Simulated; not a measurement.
# TiNi (Pm-3m): settings compared

Aim: see how the results for TiNi move with the level of theory and the settings. Levels: PBE, PBEsol, revPBE+D4. Tasks: single point, relaxation of cell and atoms.

All numbers are computed with an electronic-structure code; they aren't measurements. Logs are shortened: lines on timing, memory, paths and dates and some standing lists are left out, and cuts for length are marked.

## (1) The crystal as given

Symmetry: Pm-3m, No. 221, cubic system. The conventional cell has a = 2.988 Å, b = 2.988 Å, c = 2.988 Å, α = 90.00°, β = 90.00°, γ = 90.00°. Ni (site symmetry m-3m) has 8 Ti at 2.59 Å as nearest neighbours. Ti (site symmetry m-3m) has 8 Ni at 2.59 Å as nearest neighbours.

The cell comes from a database or a generator and needn't be the stable form of this composition.

## (2) Single point, PBE, collinear spin, ferromagnetic start

Input file input.yaml:

```yaml
crystal:
  lattice:
    - [2.98806613, 0.0, 0.0]
    - [0.0, 2.98806613, 0.0]
    - [0.0, 0.0, 2.98806613]
  atoms:
    - { symbol: Ni, position: [0.0, 0.0, 0.0], spin: 1.0 }
    - { symbol: Ti, position: [0.5, 0.5, 0.5], spin: 1.0 }
kpoints:
  mp_grid: { grid: [9, 9, 9] }
scf:
  occupations: { method: gaussian, width: 0.021 }
hamiltonian:
  xc: pbe
  pseudopotentials: { kind: all_electron, lapw: { basis_error: 0.001 } }
magnetization:
  spin_polarized: true
output:
  forces: true
  stress: true
  eigenvalues: true
```

Potentials or basis: all-electron LAPW, scalar-relativistic.

Run with:

```sh
$ dft run input.yaml --threads 2 --pin off --max-ram 6144MiB --backend cpu --events-out ev --progress --plain --runs-dir out
```

Standard output:

```text
Warning: RAYON_NUM_THREADS=2 ignored (pool sized by the plan → 2); use --threads N
LAPW: plane waves up to 8.567 Å⁻¹, error target 1.0e-3 eV per atom; small_component_spin mean_spin; Ti in spheres of 1.287 Å, 12 of its electrons in bands, Dirac shells []; Ni in spheres of 1.300 Å, 18 of its electrons in bands, Dirac shells [] (how accurate: hamiltonian.pseudopotentials.lapw.basis_error, Limitations)
Engine: dft, aarch64-unknown-linux-gnu
Pseudopotentials: kind: all_electron
Pseudopotential: Ni, LAPW, valence charge 18, lapw/all_electron/scalar/gaussian/Ni, Koelling and Harmon's equation, gaussian nucleus
Pseudopotential: Ti, LAPW, valence charge 12, lapw/all_electron/scalar/gaussian/Ti, Koelling and Harmon's equation, gaussian nucleus
Functional definition: PBE
  parameter kappa = 0.804
  parameter beta = 0.06672455060314922
  exchange = pbe_x(kappa = kappa, mu = beta*pi^2/3)
  correlation = pbe_c(beta = beta)
Crystal: 2 atoms, lattice volume = 26.679 Å³
Basis set: ecut = 279.63622744501384 eV, 257 PW (Γ), exchange–correlation at level 2
Bands: 20, of which v1, the nominal top of the filled ones, is band 15 counted from 1 (14 counted from 0)
Symmetry: 48 space group operations
Space group: Pm-3m (ITA 221), of the structure as read, at distance tolerance 3.0e-5 Å
Magnetic group: BNS 221.92 (UNI 1594), of the structure as read, at distance tolerance 3.0e-5 Å
k-points: 35 of 729
Non-local potential: Ni, projectors of the file, none
Non-local potential: Ti, projectors of the file, none
Initial density: superposition of atomic densities (chi_scale 0.1, normalization cell)
Starting moments: Σ|m| = 2 μB on 2 of 2 sites
Initial wavefunctions: plane waves of lowest kinetic energy (no species holds an atomic orbital)
Functional: x = pbe(κ = 0.804, μ = 0.2195149727645171), c = pbe(β = 0.06672455060314922)
iter 1 solved again at ethr=2.64e-3 eV; its pass at ethr=1.00e-1 eV (dr2=7.92e-1 eV) is discarded
SCF iter   1: F=—  HF=-64616.992025 eV  |F-HF|=—  |Δ(HF+E_count)|=         —  Δρ=3.69e-2 (↑3.69e-2 ↓3.66e-2)  dr2=7.92e-1  dr2_m=2.22e-1  M=0.600 μB ∫|m|=0.600 μB  β_m=0.30  ethr=2.64e-3  ⟨swp⟩=2.0  Hψ=9533  notcnv=0
Mixer restart at iter 1: flushing history
preconditioner: auto → none  [insulator: Δε(μ)=0.037 eV  Ē_g=5.096 eV  σ=0.021 eV  W_gap=0.79  n_scr=6 (ndim 8)  ℏωp=26.9 eV  f_vac=0.000  D(μ)=1.44/eV (n_scr^D=18)  ε∞_Penn≈28.9]
iter 2 solved again at ethr=3.11e-5 eV; its pass at ethr=2.64e-3 eV (dr2=9.32e-3 eV) is discarded
SCF iter   2: F=—  HF=-64616.932246 eV  |F-HF|=—  |Δ(HF+E_count)|=   5.98e-2  Δρ=2.32e-2 (↑2.32e-2 ↓2.00e-2)  dr2=9.32e-3  dr2_m=1.11e-1  M=0.583 μB ∫|m|=0.584 μB  β_m=0.43  ethr=3.11e-5  ⟨swp⟩=2.1  Hψ=7426  notcnv=0
SCF iter   3: F=—  HF=-64616.973539 eV  |F-HF|=—  |Δ(HF+E_count)|=   4.13e-2  Δρ=1.88e-2 (↑1.48e-2 ↓1.88e-2)  dr2=2.41e-1  dr2_m=3.74e-2  M=0.506 μB ∫|m|=0.506 μB  β_m=0.44  ethr=3.11e-5  ⟨swp⟩=3.1  Hψ=4927  notcnv=0
SCF iter   4: F=—  HF=-64616.902278 eV  |F-HF|=—  |Δ(HF+E_count)|=   7.13e-2  Δρ=5.02e-3 (↑5.02e-3 ↓4.04e-3)  dr2=8.43e-3  dr2_m=3.42e-3  M=0.407 μB ∫|m|=0.408 μB  β_m=0.42  ethr=3.11e-5  ⟨swp⟩=3.0  Hψ=4968  notcnv=0
SCF iter   5: F=—  HF=-64616.892924 eV  |F-HF|=—  |Δ(HF+E_count)|=         —  Δρ=1.23e-3 (↑5.98e-4 ↓1.23e-3)  dr2=4.86e-4  dr2_m=1.62e-4  M=0.359 μB ∫|m|=0.359 μB  β_m=0.71  ethr=2.81e-5  ⟨swp⟩=2.2  Hψ=4178  notcnv=0
the basis was enlarged: its passes take 870.0 KiB over the memory plan, 2 of 2 planned eigensolver slots
SCF iter   6: F=—  HF=-64616.893237 eV  |F-HF|=—  |Δ(HF+E_count)|=   3.13e-4  Δρ=5.90e-4 (↑5.90e-4 ↓5.80e-4)  dr2=1.70e-6  dr2_m=8.30e-5  M=0.353 μB ∫|m|=0.353 μB  β_m=0.66  ethr=1.62e-6  ⟨swp⟩=2.9  Hψ=4182  notcnv=0
SCF iter   7: F=—  HF=-64616.893207 eV  |F-HF|=—  |Δ(HF+E_count)|=   3.00e-5  Δρ=1.31e-4 (↑1.31e-4 ↓1.29e-4)  dr2=1.12e-7  dr2_m=4.08e-6  M=0.354 μB ∫|m|=0.354 μB  β_m=0.83  ethr=5.68e-9  ⟨swp⟩=3.0  Hψ=4442  notcnv=0
SCF iter   8: F=—  HF=-64616.893210 eV  |F-HF|=—  |Δ(HF+E_count)|=   3.33e-6  Δρ=5.04e-5 (↑5.04e-5 ↓4.76e-5)  dr2=1.74e-8  dr2_m=5.81e-7  M=0.353 μB ∫|m|=0.353 μB  β_m=0.82  ethr=3.75e-10  ⟨swp⟩=3.5  Hψ=4791  notcnv=0
SCF iter   9: F=—  HF=-64616.893210 eV  |F-HF|=—  |Δ(HF+E_count)|=   2.27e-7  Δρ=1.21e-5 (↑1.21e-5 ↓1.04e-5)  dr2=3.83e-9  dr2_m=3.04e-8  M=0.353 μB ∫|m|=0.353 μB  β_m=0.91  ethr=5.80e-11  ⟨swp⟩=3.0  Hψ=4364  notcnv=0
SCF iter  10: F=—  HF=-64616.893210 eV  |F-HF|=—  |Δ(HF+E_count)|=   1.29e-9  Δρ=3.59e-7 (↑3.59e-7 ↓3.56e-7)  dr2=8.80e-12  dr2_m=2.82e-11  M=0.353 μB ∫|m|=0.353 μB  β_m=0.95  ethr=1.28e-11  ⟨swp⟩=3.0  Hψ=4425  notcnv=0
SCF iter  11: F=-64616.893210 eV  HF=-64616.893210 eV  |F-HF|=2.91e-11  |Δ(HF+E_count)|=  8.00e-11  Δρ=1.27e-7 (↑9.60e-8 ↓1.27e-7)  dr2=1.30e-12  dr2_m=2.81e-12  M=0.353 μB ∫|m|=0.353 μB  ethr=1.16e-12 (applied; sched 1.00e-12)  ⟨swp⟩=2.5  Hψ=4027  notcnv=0
SCF 1 converged in 11 iterations: F = -64616.893210 eV  dr2 = 1.30e-12
SCF converged after 11 iterations
Magnetization: 0.3532 μB (15.1766 up, 14.8234 down)
Absolute magnetization: 0.3532 μB (∫|ρ↑−ρ↓|)
Spin contamination: 0.0003 ħ² per cell (⟨S²⟩ above its minimum at these occupations)
Per-site moments (μB) at R_I (Å): [(0.15811856462756424, 1.3002896548775198), (0.15794904954237232, 1.287451483329987)]
Free energy (F): -64616.893210 eV
Harris-Foulkes:  -64616.893210 eV  (|F-HF|=2.91e-11)
Internal energy: -64616.892999 eV  (E = F + TS)
E sigma→0 (E₀):  -64616.893105 eV
Entropy (-TS):   -0.000211 eV (-0.105 meV/atom)
Fermi energy:    16.822883 eV
--- Per-component energies (eV) ---
  E_band       = -436.491795
  E_kinetic    = 65505.816400
  E_xc         = -2879.169630
  E_electrostatic = -127243.539769  (all electrons and nuclei)
  E_smearing   = -0.000211  (= −TS)
  E_closure    = 0.000000  (closes the sum)
  E_atoms      = -64602.376954  (free atoms, spherical and without spin; not in F)
  Σ components = -64616.893210   (vs F -64616.893210, Δ=0.00e0)
  Basis errors (estimates in eV, not in F): energy 2.0e-4 per atom: plane waves 1.7e-4 (9.0e-5 summed), levels above the bands 0.0e0, relativity 7.2e-9, radial functions 2.8e-5, core shells 7.2e-7; eigenvalues (radial functions only) 1.7e-6; not estimated: angular momenta, meshes, grids; target (lapw.basis_error) 1.0e-3; muffin-tin radii Ti 1.287 Å, Ni 1.300 Å
--- Forces (eV/Å), atoms counted from 1 ---
  atom   1  Ni    -0.00000000     0.00000000    -0.00000000
  atom   2  Ti    -0.00000000     0.00000000    -0.00000000
  max |Σ_I F_I| component: 7.82e-30 eV/Å
--- Stress (GPa, compression-positive) ---
        3.791654       0.000000       0.000000
        0.000000       3.791654       0.000000
        0.000000       0.000000       3.791654
  P = ⅓ Tr σ = 3.7917 GPa (37.917 kbar)
--- Band table (eV; the first three rows and the last of 70) ---
  k-point 0 ↑: bands = ["-86.8195", "-47.2019", "-47.2019", "-47.2019", "-40.3833", "-16.4954", "-16.4954", "-16.4954", "8.9114", "12.8162", "12.8162", "14.7751", "14.7751", "14.7751", "17.1790", "17.1790", "19.3540", "19.3540", "19.3540", "25.4155"]
  k-point 1 ↑: bands = ["-86.8194", "-47.2037", "-47.2017", "-47.2017", "-40.3794", "-16.5310", "-16.4928", "-16.4928", "9.1526", "12.9128", "12.9135", "14.7586", "14.7586", "14.8086", "17.0785", "17.2154", "19.0445", "19.0445", "19.3136", "24.3211"]
  k-point 2 ↑: bands = ["-86.8192", "-47.2082", "-47.2014", "-47.2014", "-40.3695", "-16.6203", "-16.4861", "-16.4861", "9.8461", "13.1419", "13.1847", "14.7212", "14.7212", "14.8962", "16.7950", "17.2209", "18.3923", "18.3923", "19.2086", "22.4047"]
  k-point 34 ↓: bands = ["-86.6553", "-47.0553", "-47.0552", "-47.0552", "-40.1545", "-16.5695", "-16.5691", "-16.5691", "13.9220", "14.0184", "14.0184", "14.6186", "14.6647", "14.6647", "15.8091", "15.8091", "19.8647", "19.8647", "23.1692", "23.6638"]
```

Wall time 13 s (2 threads of Arm Neoverse V1, shared host); peak memory 0.42 GiB.

Results:

```yaml
Free_energy: -64616.8932 eV
Pressure: 3.8 GPa
Band_gap_on_the_k_mesh: none (metal or under the smearing width)
Net_moment: 0.35 μB per cell
Absolute_moment: 0.35 μB per cell
Site_moments: Ni +0.16; Ti +0.16 μB
```

## (3) Single point, PBE, collinear spin, ferromagnetic start

Edit input.yaml of step 2 so:

```diff
@@ -11,3 +11,3 @@
 scf:
-  occupations: { method: gaussian, width: 0.021 }
+  occupations: { method: gaussian, width: 0.027 }
 hamiltonian:
```

Potentials or basis: all-electron LAPW, scalar-relativistic.

Run with:

```sh
$ dft run input.yaml --threads 2 --pin off --max-ram 6144MiB --backend cpu --events-out ev --progress --plain --runs-dir out
```

Run time: 13 s. Hardware: 2 threads of Arm Neoverse V1, shared host; peak memory 0.42 GiB.

It converged, with:

```yaml
Free_energy: -64616.8933 eV
Pressure: 3.8 GPa
Band_gap_on_the_k_mesh: none (metal or under the smearing width)
Net_moment: 0.35 μB per cell
Absolute_moment: 0.35 μB per cell
Site_moments: Ni +0.16; Ti +0.16 μB
```

Levels at points of the mesh, in eV from the Fermi level:
Spin up:
```tsv
k point	band 12	band 13	band 14	band 15	band 16	band 17	band 18	band 19
(0.00, 0.00, 0.00)	-2.05	-2.05	-2.05	0.35	0.35	2.53	2.53	2.53
```
Spin down:
| k point | band 10 | band 11 | band 12 | band 13 | band 14 | band 15 | band 16 | band 17 | band 18 | band 19 |
| --- | --- | --- | --- | --- | --- | --- | --- | --- | --- | --- |
| (0.00, 0.00, 0.00) | -3.84 | -3.84 | -1.96 | -1.96 | -1.96 | 0.54 | 0.54 | 2.67 | 2.67 | 2.67 |

## (4) Single point, PBE, collinear spin, ferromagnetic start

Edit input.yaml of step 3 so:

```diff
@@ -11,3 +11,3 @@
 scf:
-  occupations: { method: gaussian, width: 0.027 }
+  occupations: { method: gaussian, width: 0.028 }
 hamiltonian:
```

Potentials or basis: all-electron LAPW, scalar-relativistic.

Run with:

```sh
$ dft run input.yaml --threads 2 --pin off --max-ram 6144MiB --backend cpu --events-out ev --progress --plain --runs-dir out
```

Standard output:

```text
Warning: RAYON_NUM_THREADS=2 ignored (pool sized by the plan → 2); use --threads N
LAPW: plane waves up to 8.567 Å⁻¹, error target 1.0e-3 eV per atom; small_component_spin mean_spin; Ti in spheres of 1.287 Å, 12 of its electrons in bands, Dirac shells []; Ni in spheres of 1.300 Å, 18 of its electrons in bands, Dirac shells [] (how accurate: hamiltonian.pseudopotentials.lapw.basis_error, Limitations)
Engine: dft, aarch64-unknown-linux-gnu
Pseudopotentials: kind: all_electron
Pseudopotential: Ni, LAPW, valence charge 18, lapw/all_electron/scalar/gaussian/Ni, Koelling and Harmon's equation, gaussian nucleus
Pseudopotential: Ti, LAPW, valence charge 12, lapw/all_electron/scalar/gaussian/Ti, Koelling and Harmon's equation, gaussian nucleus
Functional definition: PBE
  parameter kappa = 0.804
  parameter beta = 0.06672455060314922
  exchange = pbe_x(kappa = kappa, mu = beta*pi^2/3)
  correlation = pbe_c(beta = beta)
Crystal: 2 atoms, lattice volume = 26.679 Å³
Basis set: ecut = 279.63622744501384 eV, 257 PW (Γ), exchange–correlation at level 2
Bands: 20, of which v1, the nominal top of the filled ones, is band 15 counted from 1 (14 counted from 0)
Symmetry: 48 space group operations
Space group: Pm-3m (ITA 221), of the structure as read, at distance tolerance 3.0e-5 Å
Magnetic group: BNS 221.92 (UNI 1594), of the structure as read, at distance tolerance 3.0e-5 Å
k-points: 35 of 729
[... 27 lines left out ...]
Per-site moments (μB) at R_I (Å): [(0.1560614976550294, 1.3002896548775198), (0.15635330384116486, 1.287451483329987)]
Free energy (F): -64616.893316 eV
Harris-Foulkes:  -64616.893316 eV  (|F-HF|=0.00e0)
Internal energy: -64616.892696 eV  (E = F + TS)
E sigma→0 (E₀):  -64616.893006 eV
Entropy (-TS):   -0.000620 eV (-0.310 meV/atom)
Fermi energy:    16.826942 eV
--- Per-component energies (eV) ---
  E_band       = -436.492881
  E_kinetic    = 65505.816276
  E_xc         = -2879.169063
  E_electrostatic = -127243.539908  (all electrons and nuclei)
  E_smearing   = -0.000620  (= −TS)
  E_closure    = 0.000000  (closes the sum)
  E_atoms      = -64602.376954  (free atoms, spherical and without spin; not in F)
  Σ components = -64616.893316   (vs F -64616.893316, Δ=0.00e0)
  Basis errors (estimates in eV, not in F): energy 2.0e-4 per atom: plane waves 1.7e-4 (9.0e-5 summed), levels above the bands 0.0e0, relativity 7.2e-9, radial functions 2.8e-5, core shells 7.2e-7; eigenvalues (radial functions only) 1.7e-6; not estimated: angular momenta, meshes, grids; target (lapw.basis_error) 1.0e-3; muffin-tin radii Ti 1.287 Å, Ni 1.300 Å
--- Forces (eV/Å), atoms counted from 1 ---
  atom   1  Ni    -0.00000000     0.00000000    -0.00000000
  atom   2  Ti    -0.00000000     0.00000000    -0.00000000
  max |Σ_I F_I| component: 2.70e-30 eV/Å
--- Stress (GPa, compression-positive) ---
        3.792218       0.000000       0.000000
        0.000000       3.792218       0.000000
        0.000000       0.000000       3.792218
  P = ⅓ Tr σ = 3.7922 GPa (37.922 kbar)
--- Band table (eV; the first three rows and the last of 70) ---
  k-point 0 ↑: bands = ["-86.8186", "-47.2009", "-47.2009", "-47.2009", "-40.3826", "-16.4947", "-16.4947", "-16.4947", "8.9119", "12.8172", "12.8172", "14.7756", "14.7756", "14.7756", "17.1800", "17.1800", "19.3547", "19.3547", "19.3547", "25.4161"]
  k-point 1 ↑: bands = ["-86.8185", "-47.2027", "-47.2008", "-47.2008", "-40.3787", "-16.5303", "-16.4921", "-16.4921", "9.1531", "12.9139", "12.9145", "14.7591", "14.7591", "14.8091", "17.0795", "17.2164", "19.0452", "19.0452", "19.3143", "24.3216"]
  k-point 2 ↑: bands = ["-86.8183", "-47.2073", "-47.2004", "-47.2004", "-40.3688", "-16.6196", "-16.4854", "-16.4854", "9.8466", "13.1428", "13.1857", "14.7217", "14.7217", "14.8967", "16.7959", "17.2220", "18.3930", "18.3930", "19.2093", "22.4053"]
  k-point 34 ↓: bands = ["-86.6565", "-47.0564", "-47.0564", "-47.0564", "-40.1552", "-16.5702", "-16.5699", "-16.5699", "13.9213", "14.0178", "14.0178", "14.6180", "14.6639", "14.6639", "15.8076", "15.8076", "19.8640", "19.8640", "23.1686", "23.6631"]
```

Run time: 14 s. Hardware: 2 threads of Arm Neoverse V1, shared host; peak memory 0.42 GiB.

Results:

```
Free energy            : -64616.8933 eV
Pressure               : 3.8 GPa
Band gap on the k mesh : none (metal or under the smearing width)
Net moment             : 0.35 μB per cell
Absolute moment        : 0.35 μB per cell
Site moments           : Ni +0.16; Ti +0.16 μB
```

## (5) Relaxation of cell and atoms, PBEsol, collinear spin, ferromagnetic start

Edit input.yaml of step 4 so:

```diff
@@ -11,5 +11,5 @@
 scf:
-  occupations: { method: gaussian, width: 0.028 }
+  occupations: { method: fermi_dirac, width: 0.05 }
 hamiltonian:
-  xc: pbe
+  xc: pbesol
   pseudopotentials: { kind: all_electron, lapw: { basis_error: 0.001 } }
@@ -20,2 +20,5 @@
   stress: true
-  eigenvalues: true
+relax:
+  f_tol: 0.005
+  max_steps: 60
+  cell: {}
```

Run with:

```sh
$ dft run input.yaml --threads 2 --pin off --max-ram 6144MiB --backend cpu --events-out ev --progress --plain --runs-dir out
```

Run time: 33 s. Hardware: 2 threads of Arm Neoverse V1, shared host; peak memory 0.44 GiB.

Results (log left out):

```yaml
Free_energy: -64556.4354 eV
Relaxed_volume: 13.10 Å³/atom
Relaxed_cell: a = 2.970 Å, b = 2.970 Å, c = 2.970 Å, α = 90.00°, β = 90.00°, γ = 90.00°
Space_group_after_relaxing_to_0.05_Å: Pm-3m (No. 221)
Energy_gained_by_relaxing: 2.4 meV/atom
Ionic_steps: 3
Pressure_after_relaxing: 0.0 GPa
Net_moment: 0.00 μB per cell
Absolute_moment: 0.00 μB per cell
```

The path:
```
step  energy change (eV)  largest force (eV/Å)  volume (Å³)
   1              0.0000                0.0000        26.68
   2             -0.0048                0.0000        26.20
   3             -0.0048                0.0000        26.20
```

Final structure:
```
Ni Ti
1.0
     2.97003    0.00000    0.00000
     0.00000    2.97003    0.00000
     0.00000    0.00000    2.97003
Ni Ti
1 1
Cartesian
  0.0000 0.0000 0.0000
  1.4850 1.4850 1.4850
```

Caveat: the starting moments weren't kept.

(Part 1 of 2 ends here.)
